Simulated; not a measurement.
# EuS, rocksalt type: one run, from forces to fields

One self-consistent run on EuS, rocksalt type (a borrowed structure type, volume estimated), nothing relaxed, to see gap or metal, charges, bonding, and the stress on the cell.

Program: an electronic-structure code. Level of theory: DFT, PBE, with U_eff = 4.04 eV on Eu f, collinear spin, plane waves, PAW. These are calculated values, not measurements.

**Measured values to compare with.**

From “Crystal-field mediated electronic transitions of EuS up to 35 GPa”, 2022, pmc:8786971, for a powder of EuS at 300 K: band gap 1.72 eV (direct).

The results are compared with them further down.

## Step 1: Geometry

The structure is cubic, space group Fm-3m (No. 225). Conventional cell: a = 6.000 Å, b = 6.000 Å, c = 6.000 Å, α = 90.00°, β = 90.00°, γ = 90.00°. Around Eu (site symmetry m-3m) lie 6 S at 3.00 Å. Around S (site symmetry m-3m) lie 6 Eu at 3.00 Å.

Its coordinates follow in the input file.

It is a restart: the density comes from an earlier run on this cell. Its moments: Eu1 up. It was the only state met in 5 starts.

## Step 2: The calculation

The input, input.yaml:

```yaml
crystal:
  lattice:
    - [0.0, 3.00021016, 3.00021016]
    - [3.00021016, 0.0, 3.00021016]
    - [3.00021016, 3.00021016, 0.0]
  atoms:
    - { symbol: Eu, position: [0.0, 0.0, 0.0], spin: 7.0 }
    - { symbol: S, position: [0.5, 0.5, 0.5] }
kpoints:
  mp_grid: { grid: [7, 7, 7], shift: [0, 0, 0] }
  band_path:
    path:
      - [0.0, 0.0, 0.0]
      - [0.5, 0.0, 0.5]
      - [0.625, 0.25, 0.625]
      - [0.375, 0.375, 0.75]
      - [0.0, 0.0, 0.0]
      - [0.5, 0.5, 0.5]
      - [0.5, 0.25, 0.75]
      - [0.5, 0.0, 0.5]
    npoints: 8
magnetization:
  spin_polarized: true
scf:
  occupations: { method: fermi_dirac }
  lower_state_search: "off"
  max_iter: 200
hamiltonian:
  pseudopotentials: { kind: paw }
  xc: pbe
  hubbard:
    projectors: all-electron-ortho-atomic
    sites: [{ species: Eu, l: f, u_eff: 4.04 }]
basis:
  ecutwfc: 420
  fft_grid_basis: typed
output:
  forces: true
  stress: true
  eigenvalues: true
  bader: true
  populations: true
  elf: true
  write_potential: true
  volumetric_format: npy
  dos:
    e_range: [-12, 8]
    de: 0.05
    projected: { site_lists: { Eu: [Eu], S: [S] } }
checkpoint:
  read: saved_state
```

Log:

```text
Warning: checkpoint.read: basis.xc_grid differs: saved 1, current 2 (points along each axis for each point of the dense box; where the key is left out runs that use forces, runs that use the stress, dielectric runs by a finite field, finite-displacement phonons, runs of phonons.displacement_patterns under a GGA or a meta-GGA, phonons by method: dfpt, dielectric runs by the response, runs on support functions, runs on PAW files under a meta-GGA or a hybrid on one, runs at kind: all_electron or under a hybrid on a GGA, runs under a text's formulas of a gradient, and runs on PAW files that evaluate rPW86 or Becke's exchange or LYP's correlation can take a finer level, which can go by the root key accuracy; a number is taken as typed: the saved number, typed, holds this deck to the state's level, where the deck is accepted there); the SCF iterates at this deck's level from the saved density; a trajectory continued from that state goes on on another energy surface; basis.xc_grid: 1, typed and accepted, keeps it on the saved one
Warning: RAYON_NUM_THREADS=1 ignored (pool sized by the plan → 1); use --threads N
Eu: projections on atomic orbitals take those of the free atom [Kr 4d10] 4f7 5s2 5p6 5d0 6s2, of charge +0.00 (hamiltonian.pseudopotentials.projection_atoms); the dataset's partial waves leave at most 1.0e-3 of an orbital's norm unspanned inside its sphere
S: projections on atomic orbitals take those of the free atom [Ne] 3s2 3p4, of charge +0.00 (hamiltonian.pseudopotentials.projection_atoms); the dataset's partial waves leave at most 1.6e-7 of an orbital's norm unspanned inside its sphere
Engine: dft, aarch64-unknown-linux-gnu
Pseudopotentials: kind: paw
Pseudopotential: Eu, paw, valence charge 17, recommended cutoff 420 eV (normal), Eu.paw
Pseudopotential: S, paw, valence charge 6, recommended cutoff 420 eV (normal), S.paw
Functional definition: PBE
  parameter kappa = 0.804
  parameter beta = 0.06672455060314922
  exchange = pbe_x(kappa = kappa, mu = beta*pi^2/3)
  correlation = pbe_c(beta = beta)
Crystal: 2 atoms, lattice volume = 54.011 Å³
Basis set: ecut = 420 eV, 1067 PW (Γ), exchange–correlation on 60×60×60 points (8 copies of the dense FFT grid, shifted against one another)
Bands: 19, of which v1, the nominal top of the filled ones, is band 12 counted from 1 (11 counted from 0)
Symmetry: 48 space group operations
Space group: Fm-3m (ITA 225), of the structure as read, at distance tolerance 3.8e-5 Å
Magnetic group: BNS 225.116 (UNI 1618), of the structure as read, at distance tolerance 3.8e-5 Å
k-points: 20 of 343
Non-local potential: Eu, projectors of the file, l = 0: 3, l = 1: 2, l = 2: 2, l = 3: 3
Non-local potential: S, projectors of the file, l = 0: 2, l = 1: 2, l = 2: 2
PAW form: soft (Blöchl's): semilocal exchange-correlation on the pseudo side does not see the compensation charge
PAW one-centre angular grid: Eu, 590 points (default); XC on 64 Gauss nodes
PAW one-centre angular grid: S, 110 points (default); XC on 64 Gauss nodes
Initial density: read from a saved state, or passed on in memory by an earlier SCF of this step, an earlier step, the calling program or the single point that the run made first
Starting moments: Σ|m| = 7 μB on 1 of 2 sites; this step starts from the density that it was given
Initial wavefunctions: pseudopotential atomic-orbital guess
Functional: x = pbe(κ = 0.804, μ = 0.2195149727645171), c = pbe(β = 0.06672455060314922)
iter 1 solved again at ethr=1.95e-5 eV; its pass at ethr=3.10e-3 eV (dr2=4.48e-3 eV) is discarded
SCF iter   1: F=—  HF=-9672.637727 eV  |F-HF|=—  |Δ(HF+E_count)|=         —  Δρ=3.66e-3 (↑3.66e-3 ↓8.36e-4)  dr2=4.72e-3  dr2_m=1.84e-3  M=7.000 μB ∫|m|=7.127 μB  β_m=0.30  ethr=1.95e-5  ⟨swp⟩=1.9  Hψ=5012  notcnv=0
preconditioner: auto → none  [insulator: Δε(μ)=0.315 eV  Ē_g=12.997 eV  σ=0.100 eV  W_gap=0.62  n_scr=14 (ndim 8)  ℏωp=23.2 eV  f_vac=0.000  D(μ)=0.08/eV (n_scr^D=0)  ε∞_Penn≈4.2]
SCF iter   2: F=—  HF=-9672.646538 eV  |F-HF|=—  |Δ(HF+E_count)|=   8.81e-3  Δρ=1.23e-3 (↑1.23e-3 ↓5.59e-4)  dr2=2.39e-4  dr2_m=2.70e-4  M=7.000 μB ∫|m|=7.131 μB  β_m=1.00  ethr=1.95e-5  ⟨swp⟩=2.1  Hψ=1430  notcnv=0
SCF iter   3: F=—  HF=-9672.655701 eV  |F-HF|=—  |Δ(HF+E_count)|=   9.16e-3  Δρ=5.65e-4 (↑5.65e-4 ↓3.41e-4)  dr2=6.54e-5  dr2_m=1.39e-5  M=7.000 μB ∫|m|=7.134 μB  β_m=1.00  ethr=1.04e-6  ⟨swp⟩=2.0  Hψ=1355  notcnv=0
SCF iter   4: F=—  HF=-9672.656662 eV  |F-HF|=—  |Δ(HF+E_count)|=   9.62e-4  Δρ=1.74e-4 (↑1.74e-4 ↓1.47e-4)  dr2=8.96e-6  dr2_m=1.39e-6  M=7.000 μB ∫|m|=7.135 μB  β_m=1.00  ethr=2.84e-7  ⟨swp⟩=2.0  Hψ=1183  notcnv=0
SCF iter   5: F=—  HF=-9672.656802 eV  |F-HF|=—  |Δ(HF+E_count)|=   1.40e-4  Δρ=1.45e-4 (↑1.45e-4 ↓7.26e-5)  dr2=2.33e-5  dr2_m=1.03e-6  M=7.000 μB ∫|m|=7.136 μB  β_m=0.30  ethr=3.89e-8  ⟨swp⟩=2.4  Hψ=1253  notcnv=0
SCF iter   6: F=—  HF=-9672.656814 eV  |F-HF|=—  |Δ(HF+E_count)|=   1.20e-5  Δρ=2.09e-5 (↑2.09e-5 ↓1.83e-5)  dr2=5.14e-7  dr2_m=9.29e-8  M=7.000 μB ∫|m|=7.136 μB  β_m=1.00  ethr=3.89e-8  ⟨swp⟩=2.5  Hψ=1209  notcnv=0
SCF iter   7: F=—  HF=-9672.656818 eV  |F-HF|=—  |Δ(HF+E_count)|=   3.71e-6  Δρ=1.04e-5 (↑1.04e-5 ↓8.94e-6)  dr2=1.76e-7  dr2_m=3.72e-9  M=7.000 μB ∫|m|=7.136 μB  β_m=1.00  ethr=4.35e-10  ⟨swp⟩=9.8  Hψ=4943  notcnv=0
SCF iter   8: F=—  HF=-9672.656819 eV  |F-HF|=—  |Δ(HF+E_count)|=   1.43e-6  Δρ=5.32e-6 (↑5.32e-6 ↓4.57e-6)  dr2=1.24e-9  dr2_m=1.20e-8  M=7.000 μB ∫|m|=7.136 μB  β_m=0.30  ethr=4.35e-10  ⟨swp⟩=9.0  Hψ=4647  notcnv=0
Mixer restart at iter 8: flushing history
spin-set hold released at iteration 8 (site moments contracting): the magnetisation degrees of freedom join the quasi-Newton model from the next iteration; the mixer history was flushed
SCF iter   9: F=—  HF=-9672.656820 eV  |F-HF|=—  |Δ(HF+E_count)|=   7.18e-7  Δρ=4.89e-6 (↑4.89e-6 ↓3.85e-6)  dr2=9.43e-10  dr2_m=9.42e-9  M=7.000 μB ∫|m|=7.136 μB  β_m=0.64  ethr=5.39e-12  ⟨swp⟩=7.1  Hψ=3473  notcnv=0
SCF iter  10: F=-9672.656821 eV  HF=-9672.656821 eV  |F-HF|=1.02e-9  |Δ(HF+E_count)|=   7.14e-7  Δρ=1.29e-6 (↑3.01e-7 ↓1.29e-6)  dr2=9.23e-10  dr2_m=1.89e-10  M=7.000 μB ∫|m|=7.136 μB  ethr=4.10e-12  ⟨swp⟩=8.0  Hψ=4118  notcnv=0
SCF 1 converged in 10 iterations: F = -9672.656821 eV  dr2 = 9.23e-10
NSCF: frozen V_eff on 57 k-points
SCF converged after 10 iterations
Magnetization: 7.0000 μB (15.0000 up, 8.0000 down)
Absolute magnetization: 7.1359 μB (∫|ρ↑−ρ↓|, with the PAW one-centre terms)
Spin contamination: 0.0097 ħ² per cell (⟨S²⟩ above its minimum at these occupations)
Per-site moments (μB) at R_I (Å): [(6.856502055248233, 1.237586691), (-0.0640995743559898, 1.237586691)]
Free energy (F): -9672.656821 eV
Harris-Foulkes:  -9672.656821 eV  (|F-HF|=1.02e-9)
Internal energy: -9672.653634 eV  (E = F + TS)
E sigma→0 (E₀):  -9672.655227 eV
Entropy (-TS):   -0.003187 eV (-1.593 meV/atom)
Fermi energy:    9.374615 eV
--- Per-component energies (eV) ---
  E_band       = -19.470101
  E_kinetic    = 457.900405
  E_local      = -2185.853325  (includes V_loc(G=0)·N_el)
  E_nonlocal   = 507.527281
  E_hartree    = 868.698522
  E_xc         = -274.796300
  E_vxc        = -290.915324  (∫ρ·V_xc dr)
  E_hubbard    = 0.119462  (on-site DFT+U / exact-exchange correction)
  E_vhub       = -13.842203  (the Hubbard potential's part of the band-sum identity)
  E_paw        = -6991.581386  (= ΣΔE_a)
  E_vpaw       = -231.685463  (= ΣTr[D̂ρ^β])
  E_aug_tail   = 0.000001  (compensation charges beyond the density's cutoff)
  E_ewald      = -2054.668293
  E_smearing   = -0.003187  (= −TS)
  E_closure    = 0.000000  (closes the sum)
  Σ components = -9672.656821   (vs F -9672.656821, Δ=0.00e0)
--- Forces (eV/Å), atoms counted from 1 ---
  atom   1  Eu    -0.00000000    -0.00000000     0.00000000
  atom   2  S      0.00000000    -0.00000000    -0.00000000
  max |Σ_I F_I| component: 9.07e-30 eV/Å
--- Stress (GPa, compression-positive) ---
       -0.922086       0.000000      -0.000000
        0.000000      -0.922086      -0.000000
        0.000000      -0.000000      -0.922086
  P = ⅓ Tr σ = -0.9221 GPa (-9.221 kbar)
--- Band table (eV; the first three rows and the last of 40) ---
  k-point 0 ↑: bands = ["-30.9882", "-9.7738", "-9.7738", "-9.7738", "-3.3104", "7.0209", "7.0209", "7.0209", "8.3130", "8.4970", "8.4970", "8.4970", "9.1300", "9.1300", "9.1300", "10.9078", "11.3151", "11.3151", "11.3151"]
  k-point 1 ↑: bands = ["-30.9859", "-9.8379", "-9.7783", "-9.7783", "-3.1669", "6.5110", "6.8854", "6.8854", "8.3234", "8.4663", "8.4663", "8.4980", "8.8117", "8.8854", "8.8854", "11.3250", "11.6728", "11.6728", "11.9765"]
  k-point 2 ↑: bands = ["-30.9809", "-9.9752", "-9.7883", "-9.7883", "-2.8397", "5.5586", "6.5784", "6.5784", "8.3412", "8.4067", "8.4067", "8.5000", "8.5720", "8.5962", "8.5962", "11.7775", "12.5692", "12.5692", "13.4900"]
  k-point 19 ↓: bands = ["-27.8441", "-7.6929", "-7.6577", "-7.5477", "-2.7268", "6.0797", "6.5179", "6.6350", "12.0614", "13.1047", "14.6265", "15.1167", "15.7858", "17.0044", "17.0134", "17.0677", "17.1913", "17.2034", "17.2416"]
Occupation matrices written to <dir>
--- Löwdin populations: 2 sites ---
  site symbol       q [e]    m [muB]
     0     Eu     16.6604     7.0816
     1      S      6.3088    -0.0896
  spilling = 0.001343 (of n_electrons = 23.000000)
--- Bader charges: 2 sites ---
  site symbol  charge [e]  shift [e]    m [muB]
     0     Eu      1.4190     0.0000     6.9664
     1      S     -1.4190     0.0000     0.0335
  estimated error of the sums over rays = 3.6e-4 e
```

Wall time 13 s (1 thread of an Arm CPU, shared host); peak memory 0.44 GiB.

## Step 3: How far from equilibrium

All forces vanish by the symmetry of the sites.

Diagonalising the stress gives -0.92, -0.92, -0.92 GPa, so P = -0.92 GPa (positive in compression).

## Step 4: The band path (bands.tsv)

Levels near the valence-band top on the mesh at the path's corners (eV):

| point | band 14 up | band 15 up | band 16 up | band 17 up | band 7 down | band 8 down | band 9 down | band 10 down |
| --- | --- | --- | --- | --- | --- | --- | --- | --- |
| Γ | 0.00 | 0.00 | 1.78 | 2.18 | -1.60 | -1.60 | 2.26 | 2.88 |
| X | -0.29 | -0.29 | 0.31 | 4.16 | -1.96 | -1.96 | 0.88 | 4.81 |
| U | -0.66 | -0.51 | 1.80 | 4.68 | -2.69 | -2.36 | 2.20 | 5.22 |
| K | -0.66 | -0.51 | 1.80 | 4.68 | -2.69 | -2.36 | 2.20 | 5.22 |
| Γ | 0.00 | 0.00 | 1.78 | 2.18 | -1.60 | -1.60 | 2.26 | 2.88 |
| L | -0.63 | -0.63 | 3.95 | 4.27 | -2.73 | -2.73 | 4.13 | 5.00 |
| W | -0.65 | -0.57 | 2.95 | 2.95 | -2.56 | -2.56 | 3.35 | 3.35 |
| X | -0.29 | -0.29 | 0.31 | 4.16 | -1.96 | -1.96 | 0.88 | 4.81 |

The same bands between the corners:

```
distance (1/Å)  band 14 up  band 15 up  band 16 up  band 17 up
          0.00        0.00        0.00        1.78        2.18
          0.26       -0.14       -0.14        1.82        2.33
          0.52       -0.27       -0.27        1.12        3.05
          0.79       -0.29       -0.29        0.54        3.87
          1.05       -0.29       -0.29        0.31        4.16
          1.14       -0.38       -0.31        0.47        4.26
          1.23       -0.52       -0.37        0.83        4.55
          1.32       -0.62       -0.44        1.28        4.99
          1.42       -0.66       -0.51        1.80        4.68
          1.58       -0.65       -0.55        2.27        3.95
          1.74       -0.65       -0.58        3.01        3.08
          1.90       -0.65       -0.55        2.27        3.95
          2.06       -0.66       -0.51        1.80        4.68
          2.34       -0.62       -0.62        3.58        3.63
          2.61       -0.56       -0.48        2.76        3.14
          2.89       -0.30       -0.20        2.31        2.44
          3.17        0.00        0.00        1.78        2.18
          3.40       -0.20       -0.20        2.16        2.46
          3.62       -0.48       -0.48        2.50        3.18
          3.85       -0.63       -0.61        3.15        4.13
          4.08       -0.63       -0.63        3.95        4.27
          4.26       -0.63       -0.62        3.62        4.04
          4.45       -0.64       -0.60        3.23        3.50
          4.63       -0.65       -0.58        3.01        3.08
          4.82       -0.65       -0.57        2.95        2.95
          4.95       -0.66       -0.53        2.04        3.90
          5.08       -0.58       -0.45        1.25        4.32
          5.21       -0.42       -0.35        0.62        4.21
          5.34       -0.29       -0.29        0.31        4.16
```

## Step 5: States by energy

States per cell by energy window, from dos.tsv and pdos.tsv (tetrahedra; eV from the Fermi level):

| from | to | total | up | down | Eu d | Eu f | S p |
| --- | --- | --- | --- | --- | --- | --- | --- |
| -5.0 | -4.0 | 0.25 | 0.19 | 0.06 | 0.06 | 0.00 | 0.15 |
| -4.0 | -3.0 | 2.04 | 1.15 | 0.90 | 0.32 | 0.03 | 1.46 |
| -3.0 | -2.0 | 3.69 | 1.66 | 2.03 | 0.56 | 0.17 | 2.88 |
| -2.0 | -1.0 | 0.15 | 0.14 | 0.01 | 0.00 | 0.14 | 0.01 |
| -1.0 | 0.0 | 6.86 | 6.86 | 0.00 | 0.09 | 6.63 | 0.13 |
| 0.0 | 1.0 | 0.08 | 0.07 | 0.01 | 0.07 | 0.00 | 0.01 |

On the mesh the valence top lies at -0.24 eV and the conduction bottom at 0.14 eV on this scale. The bands computed are complete only to about 1.9 eV above the Fermi level.

## Step 6: Who holds the electrons, and the spin

By element, from the tables in the log (a charge is positive for electrons lost): Löwdin charges also hold the electrons that the projection spills.

| element | atoms | Bader charge (e) | Bader volume (Å³) | Löwdin charge (e) | Bader moment, size (μB) |
| --- | --- | --- | --- | --- | --- |
| Eu | 1 | +1.42 | 21.2 | +0.34 | 6.97 |
| S | 1 | -1.42 | 32.8 | -0.31 | 0.03 |

Occupation eigenvalues of the Hubbard shells:

| atom | shell | spin | eigenvalues |
| --- | --- | --- | --- |
| Eu1 | f | up | 0.99 0.99 0.99 0.99 1.00 1.00 1.00 |
| Eu1 | f | down | 0.00 0.00 0.00 0.00 0.00 0.00 0.00 |

The main site moments: Eu1 up.

## Step 7: Maps of the fields

Maps in the plane spanned by b and c at height 0.000 along a (axes of the input's cell), one cell: b runs left to right (13 points from zero), c bottom to top (13 points), 60° apart. These are the smooth PAW fields, not the true ones near the nuclei.

Valence density. Ten steps from '0' (0.05 e/Å³) to '9' (15.60 e/Å³), finer at the low end (step k begins (100^(k/10) - 1)/99 of the way up):
```
9974200000247
6764200000024
3443200000002
1222100000000
0000000000000
0000000000000
0000000000000
0000000000000
1000000001222
3200000002344
6420000002467
9742000002479
9963100001369
```

Spin density. Values in e/Å³, 13 rows by 13 columns:
```
 9.11  9.11  2.40  0.27  0.04  0.01  0.01  0.00  0.01  0.01  0.04  0.27  2.40
 1.28  2.40  1.28  0.27  0.06  0.01  0.01  0.00  0.00  0.01  0.01  0.06  0.27
 0.13  0.27  0.27  0.13  0.04  0.01  0.01  0.00  0.00  0.00  0.01  0.01  0.04
 0.02  0.04  0.06  0.04  0.02  0.01  0.01  0.00  0.00  0.00  0.00  0.01  0.01
 0.01  0.01  0.01  0.01  0.01  0.01  0.01  0.00  0.00  0.00  0.00  0.00  0.01
 0.01  0.01  0.01  0.01  0.01  0.01  0.01  0.00  0.00  0.00  0.00  0.00  0.00
 0.01  0.00  0.00  0.00  0.00  0.00  0.00  0.01  0.01  0.01  0.01  0.01  0.01
 0.01  0.01  0.00  0.00  0.00  0.00  0.00  0.01  0.01  0.01  0.01  0.01  0.01
 0.02  0.01  0.01  0.00  0.00  0.00  0.00  0.01  0.01  0.02  0.04  0.06  0.04
 0.13  0.04  0.01  0.01  0.00  0.00  0.00  0.01  0.01  0.04  0.13  0.27  0.27
 1.28  0.27  0.06  0.01  0.01  0.00  0.00  0.01  0.01  0.06  0.27  1.28  2.40
 9.11  2.40  0.27  0.04  0.01  0.01  0.00  0.01  0.01  0.04  0.27  2.40  9.11
17.80  9.11  1.28  0.13  0.02  0.01  0.01  0.01  0.01  0.02  0.13  1.28  9.11
```

Atoms within 0.2 Å of the plane, in fractions of b and c: Eu at (0.00, 0.00).

At the density minimum on some short contacts:

| contact | length (Å) | minimum at (fraction) | density (e/Å³) | ELF |
| --- | --- | --- | --- | --- |
| Eu1–S2 | 3.000 | 0.50 | 0.189 | 0.15 |

## Step 8: Results

| quantity | value |
| --- | --- |
| largest force | 0.000 eV/Å |
| pressure | -0.9 GPa |
| gap (mesh and path) | 0.31 eV, indirect |
| least direct gap | 0.59 eV |
| gap on the mesh, spin up / down | 0.39 / 2.54 eV |
| Bader charges | Eu +1.42, S -1.42 e |
| net moment | 7.00 μB per cell |
| largest moment | 6.97 μB on Eu (Bader basin) |

What this shows: There is a gap of 0.31 eV, with the least direct gap at 0.59 eV; within 0.7 eV of the edges the states project mainly on Eu f (97 %) below and Eu d (89 %) above. At -0.9 GPa the cell is stretched and would shrink. Eu loses most charge (+1.42 e on average) and S gains most (-1.42 e). The one magnetic atom, Eu, carries 6.97 μB, and a cell this small cannot hold opposed moments.

Measured direct gap of EuS: 1.72 eV (direct; 300 K; powder; “Crystal-field mediated electronic transitions of EuS up to 35 GPa”, 2022, pmc:8786971). This calculation gives 0.59 eV (-65.5 %). So large a miss can be the level of theory's own, or it may mean another phase, state or a wrong row. The calculation is for zero temperature, without spin-orbit coupling, at a pressure of -0.9 GPa, and reads a Kohn-Sham gap on the points sampled.

Limits of this run: a band edge lies within two smearing widths of the Fermi level.
